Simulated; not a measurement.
How much do the gradients of InBiO₃ depend on the method?

Cell: a Materials Project structure (computed, not necessarily an observed phase).

Space group Pnma (No. 62); a = 6.0956, b = 8.2036, c = 5.6784 Å.

| site | Wyckoff | site symmetry | x | y | z |
| --- | --- | --- | --- | --- | --- |
| In | 4b | -1 | 0.0000 | 0.5000 | 0.5000 |
| Bi | 4c | .m. | 0.9548 | 0.2500 | 0.0121 |
| O9 | 4c | .m. | 0.9504 | 0.7500 | 0.3668 |
| O11 | 8d | 1 | 0.1840 | 0.0584 | 0.1721 |

One atom of each set is listed.

First run. Computed with an electronic-structure code: DFT, PBE, plane waves and PAW, scalar-relativistic, 420 eV cutoff, Γ-centred 4×3×4 k-points, Fermi–Dirac smearing 0.02 eV.

```csv
site,V_zz (10²¹ V/m²),η
In,2.18,0.88
Bi,12.51,0.64
O9,-5.82,0.08
O11,-4.82,0.76
```

Second run. The same atoms and settings, except that the functional is r2SCAN and the cutoff is 500 eV.

Task: What does the second run give?

Result: 

```tsv
site	V_zz	η	change of V_zz
In	2.18	0.83	0.00
Bi	13.73	0.40	+1.22
O9	-5.78	0.17	+0.04
O11	-4.86	0.68	-0.04
```

The largest change of V_zz is on Bi, from 12.51 to 13.73. In per cent, |V_zz| changes by 0 on In, +10 on Bi, -1 to +1 on O (all sites that start above 0.5). Where |V_zz| stays above 0.1, η moves most on Bi, from 0.64 to 0.40.

Spin–orbit coupling is left out, which by the program's warning shifts gradients at and beside heavy atoms such as Bi by some per cent, and by up to a factor of two.
For the second run: At this cell the r2SCAN pressure is -5 GPa, so with r2SCAN the cell would shrink if it were relaxed. The entry's cell may itself be off. The largest force is 0.4 eV/Å, so the atoms aren't at the calculated equilibrium and relaxing them would move these values.

Of two timed runs behind this (inputs of 20 atoms), the shorter took 59 s of wall time and the longer 2.3 min, on one thread of Arm Neoverse V1. Launch command: `dft run input.yaml --threads 1 --pin off --max-ram 2560MiB --backend cpu --events-out ev --progress --plain --runs-dir out`. The hosts were shared with other jobs. The program was a development build.
